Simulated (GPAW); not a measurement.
# Ti2O (P-3m1) in GPAW: equation of state with r2SCAN

Aim: the equation of state of Ti2O with r2SCAN.

Everything below comes from runs of GPAW 26.7.0. Logs are shortened: lines on timing, memory, paths and dates and some standing lists are left out, and cuts for length are marked. The log counts tension as positive stress, the text compression.

## Step 1: The structure

Symmetry: P-3m1, No. 164, trigonal system. Conventional cell: a = 2.919 Å, b = 2.919 Å, c = 4.713 Å, α = 90.00°, β = 90.00°, γ = 120.00°. Ti (site symmetry 3m) has 3 O at 2.14 Å as nearest neighbours. Around O (site symmetry -3m) lie 6 Ti at 2.14 Å.

## Step 2: Equation of state, r2SCAN

run.py

```python
from ase import Atoms
from ase.eos import EquationOfState
from ase.io import Trajectory
from ase.units import GPa
from ase.parallel import parprint
from gpaw import GPAW, PW

atoms = Atoms(['Ti', 'Ti', 'O'],
              cell=[[2.9194, 0.0, 0.0],
                    [-1.4597, 2.5282745638, 0.0],
                    [0.0, 0.0, 4.713]],
              scaled_positions=[[0.3333333333, 0.6666666667, 0.72126],
                                [0.6666666667, 0.3333333333, 0.27874],
                                [0.0, 0.0, 0.0]],
              pbc=True)

traj = Trajectory('eos.traj', 'w')
volumes, energies = [], []
for x in [0.94, 0.96, 0.98, 1.0, 1.02, 1.04, 1.06]:
    a = atoms.copy()
    a.set_cell(atoms.cell * x**(1 / 3), scale_atoms=True)
    calc = GPAW(mode=PW(800),
                xc='MGGA_X_R2SCAN+MGGA_C_R2SCAN',
                kpts={'size': (8, 8, 5), 'gamma': True},
                occupations={'name': 'fermi-dirac', 'width': 0.05},
                nbands=29,
                convergence={'density': 1e-05, 'energy': 1e-05},
                maxiter=150,
                txt=f'eos-{x:.2f}.txt')
    a.calc = calc
    energies.append(a.get_potential_energy(force_consistent=True))
    volumes.append(a.get_volume())
    p = -a.get_stress()[:3].mean() / GPa
    calc.write(f'eos-{x:.2f}.gpw')
    traj.write(a)
    parprint(f'{x:.2f} {volumes[-1]:10.4f} A^3 {energies[-1]:14.6f} eV {p:9.3f} GPa', flush=True)

v0, e0, B = EquationOfState(volumes, energies, eos='birchmurnaghan').fit()
parprint(f'V0 = {v0:.4f} A^3, E0 = {e0:.6f} eV, B0 = {B / GPa:.2f} GPa')
```

Potentials or basis: GPAW PAW data sets (gpaw-data 1.2.1), pw.

On the command line:

```
$ OMP_NUM_THREADS=1 mpirun -n 4 gpaw python run.py
```

The log of the run:

```text
__  _  _
 | _ |_)|_||  |
 |__||  | ||/\| - 26.7.0

Input parameters:
  mode=PW(ecut=800.0),
  convergence={'density': 1e-05, 'energy': 1e-05},
  kpts=MonkhorstPack(size=(8, 8, 5), gamma=True),
  maxiter=150,
  nbands=29,
  occupations=Occupations(name='fermi-dirac', width=0.05),
  xc=XC(name='MGGA_X_R2SCAN+MGGA_C_R2SCAN')

Diagonalizing LCAO Hamiltonian
Converting LCAO to pw mode

        Ti

           Ti

       O

Atoms  # Å, Bohr magnetons
|   | symbol |         x |        y |        z |    initial magnetic moments |
|---|--------|-----------|----------|----------|-----------------------------|
| 0 |     Ti | -0.000000 | 1.662736 | 3.353356 | ( 0.0000,  0.0000,  0.0000) |
| 1 |     Ti |  1.439972 | 0.831368 | 1.295947 | ( 0.0000,  0.0000,  0.0000) |
| 2 |      O |  0.000000 | 0.000000 | 0.000000 | ( 0.0000,  0.0000,  0.0000) |

Unit cell  # Å
| periodic |         x |        y |        z |  lengths |     angles |
|----------|-----------|----------|----------|----------|------------|
|      yes |  2.879944 | 0.000000 | 0.000000 | 2.879944 |  90.000000 |
|      yes | -1.439972 | 2.494105 | 0.000000 | 2.879944 |  90.000000 |
|      yes |  0.000000 | 0.000000 | 4.649303 | 4.649303 | 120.000000 |

Number of symmetries: 12
Symmetry operations  # r_c * U_cc + t_c -> r_c
|    | kind |            matrix            |
|----|------|------------------------------|
|  0 |  σ   |  1, 1, 0,  0,-1, 0,  0, 0, 1 |
|  1 |  S6  |  1, 1, 0, -1, 0, 0,  0, 0,-1 |
|  2 |  E   |  1, 0, 0,  0, 1, 0,  0, 0, 1 |
|  3 |  C2  |  1, 0, 0, -1,-1, 0,  0, 0,-1 |
|  4 |  C2  |  0, 1, 0,  1, 0, 0,  0, 0,-1 |
|  5 |  C3  |  0, 1, 0, -1,-1, 0,  0, 0, 1 |
|  6 |  S6  |  0,-1, 0,  1, 1, 0,  0, 0,-1 |
|  7 |  σ   |  0,-1, 0, -1, 0, 0,  0, 0, 1 |
|  8 |  σ   | -1, 0, 0,  1, 1, 0,  0, 0, 1 |
|  9 |  i   | -1, 0, 0,  0,-1, 0,  0, 0,-1 |
| 10 |  C3  | -1,-1, 0,  1, 0, 0,  0, 0, 1 |
| 11 |  C2  | -1,-1, 0,  0, 1, 0,  0, 0,-1 |

BZ-sampling:
  Number of BZ points: 320
  Number of IBZ points: 40

  Monkhorst-Pack size: [8, 8, 5]
  Monkhorst-Pack shift: [0.0625, 0.0625, 0.0]

K-points  # in reciprocal-cell coordinates
|     |                                coordinates |     weight |
|-----|--------------------------------------------|------------|
|   0 | (  0.00000000,   0.00000000,   0.00000000) | 0.00312500 |
|   1 | (  0.00000000,   0.00000000,   0.20000000) | 0.00625000 |
|   2 | (  0.00000000,   0.00000000,   0.40000000) | 0.00625000 |
|   3 | (  0.12500000,   0.00000000,  -0.40000000) | 0.01875000 |
|   4 | (  0.12500000,   0.00000000,  -0.20000000) | 0.01875000 |
|   5 | (  0.12500000,   0.00000000,   0.00000000) | 0.01875000 |
|   6 | (  0.12500000,   0.00000000,   0.20000000) | 0.01875000 |
|   7 | (  0.12500000,   0.00000000,   0.40000000) | 0.01875000 |
|   8 | (  0.25000000,  -0.12500000,   0.00000000) | 0.01875000 |
|   9 | (  0.25000000,  -0.12500000,   0.20000000) | 0.03750000 |
| ... |                                            |            |
|  39 | (  0.50000000,   0.50000000,   0.40000000) | 0.01875000 |

Plane wave coefficients: 1745
Cutoff: 800.0 eV

Spin-components: 1 (collinear spins)
Bands:           29
Projectors:      17
Spin-degeneracy: 2
Datatype:        complex128

Parallelization:
  kpt:    4
  domain: 1
  band:   1

Density:
  Valence electrons: 30.0
  Components: 1
  Grid points: [20 20 32]
  Charge: 0.0  # |e|

Potential:
  Grid points: [20 20 32]

species:
  Ti:
    name:    Titanium
    Z:       22.0
    valence: 12
    core:    10
    charge:  0.0  # [|e|]
    compensation charges:
      type: gauss
      rc: 0.38  # [Å]
      lmax: 2
    cutoffs:
      filter: 2.23  # [Å]
      core: 1.02  # [Å]
    projectors
    | kind |    occ | energy [eV] | rcut [Å] |
    |------|--------|-------------|----------|
    |   3s |  2.000 |     -62.623 |    1.270 |
    |   4s |  2.000 |      -4.466 |    1.270 |
    |   3p |  6.000 |     -38.862 |    1.058 |
    |   4p |  0.000 |      -1.466 |    1.058 |
    |   3d |  2.000 |      -4.258 |    1.058 |
    |    d |        |      22.953 |    1.058 |

    Using partial waves for Ti as LCAO basis

  O:
    name:    Oxygen
    Z:       8.0
    valence: 6
    core:    2
    charge:  0.0  # [|e|]
    compensation charges:
      type: gauss
      rc: 0.21  # [Å]
      lmax: 2
    cutoffs:
      filter: 1.17  # [Å]
      core: 0.83  # [Å]
    projectors
    | kind |    occ | energy [eV] | rcut [Å] |
    |------|--------|-------------|----------|
    |   2s |  2.000 |     -23.961 |    0.688 |
    |   2p |  4.000 |      -9.029 |    0.598 |
    |    s |        |       3.251 |    0.688 |
    |    p |        |      18.182 |    0.598 |
    |    d |        |       0.000 |    0.619 |

    Using partial waves for O as LCAO basis

Reference energy: -48488.880864  # eV

eigensolver:
  PPCG
  Converge bands: occupied
  niter=2

density mixing:
  MSR1-Mixer
  Pratt-step length: 0.05
  Maximum mixing coefficient: 0.75
  Old densities: 10
  SVD Regularization: 0.005
  Good broyden scale: 1.0
  Trust region scale: 1.0
  Backstep threshold: 4.0
  History deletion threshold: 6.0
  Fourier metric: weight=20.0, sigma=0.015

occupation numbers:
  Fermi-Dirac:
    width: 0.0500  # eV

poisson solver:
  ecut: 6400.0  # eV

xc functional:
  name: MGGA_X_R2SCAN+MGGA_C_R2SCAN with 2 nearest neighbor stencil

convergence criteria:
[... 6 lines left out ...]
|iter     | |      energy | eigst |  dens |
|---------|-|-------------|-------|-------|
|iter:   1| |  -46.518594 | +0.33 |       |
|iter:   2| |  -35.645352 | -1.48 | -1.05 |
|iter:   3| |  -35.097691 | -0.90 | -1.08 |
|iter:   4| |  -34.766662 | -1.11 | -1.51 |
|iter:   5| |  -34.731424 | -2.62 | -1.82 |
|iter:   6| |  -34.738177 | -3.38 | -2.14 |
|iter:   7| |  -34.738571 | -4.32 | -2.80 |
|iter:   8| |  -34.738583 | -5.62 | -3.37 |
|iter:   9| |  -34.738588c| -6.45 | -3.92 |
|iter:  10| |  -34.738588c| -7.75c| -4.69 |
|iter:  11| |  -34.738588c| -7.92c| -5.20c|

Converged in 11 steps
Energy contributions relative to reference atoms: (reference = -48488.880864)

Energy contributions:
  Kinetic:          37.375136
  Coulomb:         -34.464336
  Zero:             -0.156758
  External:          0.000000
  Xc:              -37.490069
  Entropy:          -0.005121
  Spinorbit:         0.000000
  ----------------------------
  Free energy:     -34.741148
  Extrapolated:    -34.738588

dipole moment: (-4.038285, -6.994515, -13.038596)  # |e|*Ang

Fermi level: 11.656
Eigenvalues  # (at kpt = [0.000, 0.000, 0.000])
| band index |      eig [eV] | occ [0-2] |
|------------|---------------|-----------|
|          0 |       -47.950 |     2.000 |
|        ... |               |           |
|          6 |       -22.678 |     2.000 |
|          7 |       -22.678 |     2.000 |
|          8 |       -11.082 |     2.000 |
|          9 |         3.319 |     2.000 |
|         10 |         5.172 |     2.000 |
|         11 |         5.172 |     2.000 |
[... 8 lines left out ...]
|         20 |        13.166 |     0.000 |
|         21 |        16.174 |     0.000 |
|        ... |               |           |
|         28 |        30.180 |     0.000 |

No gap
No difference between direct/indirect transitions

Stress tensor  # eV/Ang^3
|         x |         y |         z |
|-----------|-----------|-----------|
| -0.109675 |  0.000000 |  0.000000 |
|  0.000000 | -0.109675 |  0.000000 |
|  0.000000 |  0.000000 | -0.166425 |

# Writing to eos-0.96.gpw (mode='')
```

Wall time 2.3 min (4 MPI ranks of Arm Neoverse V2, shared host); peak memory 0.56 GiB.

What came out:

- Equilibrium volume: 12.17 Å³/atom (rough: see the caveat)
- Bulk modulus at fixed shape and positions: 197 GPa (rough)

Energy against volume, from the lowest point:
```tsv
volume (Å³/atom)	energy (meV/atom)
10.900	97.48
11.132	62.54
11.364	36.09
11.596	17.32
11.828	5.54
12.059	0.00
12.291	0.21
```

Caveat: the cell was scaled at fixed shape and fractional positions, which overstates the stiffness of a crystal with free parameters, most of all of layers and chains; the PAW data sets were made with another functional, which shifts forces and pressure a little.
